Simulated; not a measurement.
AlRh: the effect of functional

The system is AlRh.

```xyz
2
Lattice="2.9371 0.0000 0.0000 0.0000 2.9371 0.0000 0.0000 0.0000 2.9371" Properties=species:S:1:pos:R:3 pbc="T T T"
Rh    1.4685    1.4685    1.4685
Al    0.0000    0.0000    0.0000
```

The cell comes from a database or a generator and needn't be the stable form of this composition.

The cell isn't the ideal one: volume scaled by 0.96.

Alike in all runs:

- Program: an electronic-structure code
- Task: single point
- Potentials or basis: all-electron LAPW, scalar-relativistic
- Cutoff: 254 eV (chosen from the basis error)
- Basis error allowed: 0.001 eV/atom
- k mesh: 9 × 9 × 9
- Occupations: fermi-dirac, width 0.05 eV
- Spin: no spin polarisation

```tsv
functional	pressure (GPa)
LDA	?
PBEsol	8.1
r2SCAN	9.8
```

**Question.** What does the run with functional LDA give?

**Answer.** Pressure 2.7 GPa.

Runs at the PBE level aren't shown here.

Timing: 3 timed runs behind this (inputs of 2 atoms) took 6.2 to 12 s of wall time each, on one thread of Intel Xeon at 2.7 GHz. The hosts were shared, and the program was a development build.
